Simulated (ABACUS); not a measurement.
The system is PbO (Litharge).

```
Pb O
1.0
     3.99000    0.00000    0.00000
     0.00000    3.99000    0.00000
     0.00000    0.00000    5.01000
Pb O
2 2
Direct
  0.50000 0.00000 0.76000
  0.00000 0.50000 0.24000
  0.50000 0.50000 0.00000
  0.00000 0.00000 0.00000
```

Program: ABACUS 3.10.1. Alike in all runs: task single point; no spin polarisation; cell as given; smearing fermi-dirac 0.05 eV.

Q: Order these runs on this cell by their band gap on the k mesh, lowest first.
A. level r2SCAN; potentials or basis SG15 ONCV 1.2 PBE, DZP LCAO (the cutoffs set its grid); k mesh 5 × 5 × 4; cutoff (eV) 1361; radial cutoff of the potentials (pseudo_rcut) 7 bohr; SCF threshold on the density 1e-07; eigensolver genelpa
B. level LDA; potentials or basis GBRV ultrasoft 1.5 LDA, plane waves; k mesh 6 × 6 × 5; cutoff (eV) 544; radial cutoff of the potentials (pseudo_rcut) 10 bohr; SCF threshold on the density 1e-08; eigensolver dav
C. level r2SCAN; potentials or basis SG15 ONCV 1.2 PBE, plane waves; k mesh 4 × 4 × 4; cutoff (eV) 1320; radial cutoff of the potentials (pseudo_rcut) 7 bohr; SCF threshold on the density 1e-08; eigensolver dav
D. level PBEsol; potentials or basis PseudoDojo NC SR 0.4.1 PBEsol standard, plane waves; k mesh 7 × 7 × 6; cutoff (eV) 1143; radial cutoff of the potentials (pseudo_rcut) 7 bohr; SCF threshold on the density 1e-08; eigensolver dav

A: B (1.13 eV), D (1.35 eV), C (1.58 eV), A (2.05 eV).

Caveats: spin-orbit coupling is left out, which as a rule narrows the gap of such compounds by several tenths of an eV; an odd mesh through Γ misses points on the zone boundary, where band edges often lie (some runs); the atomic orbitals were generated for these runs and aren't a published set (some runs); the basis of atomic orbitals isn't converged, which shifts pressures, moduli and gaps (some runs).

A k mesh can miss the band edges, odd and even meshes differently.

Wall times with 4 atoms in the input: PBEsol single point, 18 s; LDA band structure, 27 s; r2SCAN band structure (2 runs), 31 to 60 s each. They ran on 4 MPI ranks of various AMD EPYC and Intel Xeon processors. Launch command of the longest: `OMP_NUM_THREADS=1 mpirun -np 4 abacus > log`. This isn't a like-for-like benchmark. The hosts were shared, so the times are rough.
